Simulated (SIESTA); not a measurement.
**Mg2Ge under changes of volume**

One of the cells (22.053 Å³/atom); the others are scaled copies at fixed shape and fractional positions:

```
Ge Mg
1.0
     0.00000    3.21012    3.21012
     3.21012    0.00000    3.21012
     3.21012    3.21012    0.00000
Ge Mg
1 2
Cartesian
  0.0000 0.0000 0.0000
  4.8152 4.8152 4.8152
  1.6051 1.6051 1.6051
```

```yaml
Program: SIESTA 5.4.2
Functional: PBE
Potentials_or_basis: PseudoDojo 0.4 standard (PBE files)
Basis: DZP (energy shift 0.003 Ry; two zetas on semicore shells)
Grid_cutoff: 800 Ry
Energy_shift: 0.003 Ry
k_mesh: 7 × 7 × 7
Occupations: fermi-dirac, width 0.05 eV
Spin: no spin polarisation
```

```csv
volume (Å³/atom),energy over the lowest point (meV/atom),pressure (GPa),gap on the mesh (eV)
20.324,?,?,?
20.756,21.36,4.3,0.16
21.188,11.42,3.0,0.18
22.053,1.14,0.9,0.22
22.486,0.00,0.0,0.24
22.918,1.26,-0.9,0.24
```

What does the run at 20.324 Å³/atom give?

Energy over the lowest point 34.94 meV/atom; pressure 5.7 GPa; gap on the mesh 0.13 eV.

Worked out: A Birch-Murnaghan fit of order 3 (a polynomial in V^(-2/3)) to the other rows has its minimum at 22.46 Å³/atom with B0 = V·E''(V) = 45 GPa and B' = 5.2. It gives 35.00 meV/atom at 20.324 Å³/atom, against the run's 34.94, and -dE/dV = 5.8 GPa, against 5.7. A parabola through the other rows of the gap, of slope 1.55 eV per unit of ln V there, extrapolates to 0.13 eV, against the run's 0.13.

Energies are extrapolated to zero smearing.

Caveats: an odd mesh through Γ misses points on the zone boundary, where band edges often lie; the basis of atomic orbitals isn't converged, which shifts pressures, moduli and gaps. Spin-orbit coupling on Ge is left out.

Timing: 6 timed runs behind this (PBE single point; inputs of 3 atoms) took 30 to 36 s of wall time each (median 32 s), on one thread of Intel Xeon 6975P-C (Granite Rapids). Launch command of the longest: `siesta < Mg2Ge.fdf > Mg2Ge.out 2>&1`. The hosts were shared, so the times are rough.
